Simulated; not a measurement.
## NbAs under pressure: fit and missing row

NbAs, I4_1md, a = 3.439 Å, c = 11.593 Å. The structure is a COD entry; whether it is the stable form wasn't checked. The program: PBEsol, PAW, 420 eV, Γ-centred 18×18×18 mesh on 4 atoms, Gaussian smearing 0.10 eV; no spin polarisation. Cell and atoms are relaxed at each pressure, and no other structure is tried, so the rows at high pressure may lie past a change of phase.

| V (Å³/atom) | P (GPa) |
| --- | --- |
| ? | 40.02 |
| 15.613 | 19.96 |
| 16.288 | 9.99 |
| 16.686 | 5.00 |
| 16.951 | 1.99 |
| 17.142 | 0.00 |
| 17.351 | -2.07 |

Q: Take V0 = 17.142 Å³/atom, fit the third-order Birch–Murnaghan form to the other rows, and predict the missing volume.

A: With the Eulerian strain f = ½[(V0/V)^(2/3) − 1] and y = P/[3f(1 + 2f)^(5/2)], the form is the line y = B0 + 1.5 B0 (B0′ − 4) f. Rows (f, y): 0.03213, 177.2; 0.01733, 176.5; 0.00907, 175.7; 0.00375, 173.6; -0.00402, 175.1. Means f = 0.01165, y = 175.62; Σ(Δf)² = 0.0007663, ΣΔfΔy = 0.06126; the slope is their ratio. y = 174.7 + 79.94 f GPa, so B0 = 174.7 GPa and B0′ = 4 + 2 × (79.94)/(3 × 174.7) = 4.31. P = 40.02 GPa is met at f = 0.05686 (y = 179.25), so V = V0 (1 + 2f)^(−3/2) = 14.585 Å³/atom. The run gave 14.575 Å³/atom, so the fit is 0.010 Å³/atom too high, a small miss on the scale of the series. The form still works here, 91 % of the fitted range beyond its end.

The fit describes a stiff solid whose resistance to compression rises smoothly, as expected for a network of directional Nb 4d–As 4p bonds, where shortening the contacts soon meets steep short-range repulsion. With B0′ at 4.31, close to the second-order value of 4, the cubic strain term is only a modest correction, which helps the extrapolation hold. The predicted volume is slightly too large, so the fitted curve is marginally too stiff at strong compression.

The reduced pressure y rises with strain except at 1.99 GPa, where it dips below the value for the expanded cell. Close to zero strain, y is a ratio of two small quantities, so a slight mismatch between V0 and the true zero of pressure pushes it in opposite directions on either side; this probably explains the dip. B0′ is therefore less secure than the good volume prediction suggests, since errors in B0 and B0′ can partly cancel. A smooth volume curve also doesn't show whether the a and c axes compress equally.

Run times: 6 of the runs behind this (inputs of 4 atoms) needed 3.1 to 3.5 min of wall time each (median 3.3 min), on one thread of Intel Xeon 6975P-C (Granite Rapids). Launch command: `dft run input.yaml --threads 1 --pin off --max-ram 2560MiB --backend cpu --events-out ev --progress --plain --runs-dir out`. The hosts were shared with other jobs. The program was a development build.
